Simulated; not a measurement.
Level of theory: DFT PBE, scalar-relativistic, plane waves, PAW. All cells share a 420 eV cutoff and Γ-centred k meshes spaced about 0.3 Å⁻¹ or finer (0.25 for metals, 2π included). No spin polarisation.

A search over trial structures of NaHF₂ gave this relaxed cell.

```
CELL_PARAMETERS angstrom
1.76609 1.01965 4.62426
-1.76609 1.01965 4.62426
0.00000 -2.03930 4.62426
ATOMIC_POSITIONS crystal
Na 0.50000 0.50000 0.50000
H 0.00000 0.00000 0.00000
F 0.08267 0.08267 0.08267
F 0.91733 0.91733 0.91733
```

**Question.** Does it survive phonon and random-displacement tests?

**Answer.** As far as tested, yes. The phonons on a 3×3×3 q mesh of the computed 4-atom cell show no imaginary mode. After random moves of the atoms it relaxes back. The optical modes at Γ run from 146 to 1470 cm⁻¹ without the long-range field that lifts LO modes in polar insulators, and the highest mode on the mesh lies at 2103 cm⁻¹. Around Na lie 6 F at 2.35 Å; H has 2 F at 1.15 Å; F has 1 H at 1.15 Å, 1 F at 2.29 Å and 3 Na at 2.35 Å. It has the structure into which a cell as deposited in COD relaxes.

Wall time of the runs, where recorded: PBE cell relaxation (3 runs, 4 atoms), 22 to 39 s each on one thread; PBE phonon run, 19 min on 3 threads. They ran on Arm Neoverse V2. Each time covers all that its run computed. The hosts were shared, so the times are rough. The program was a development build.
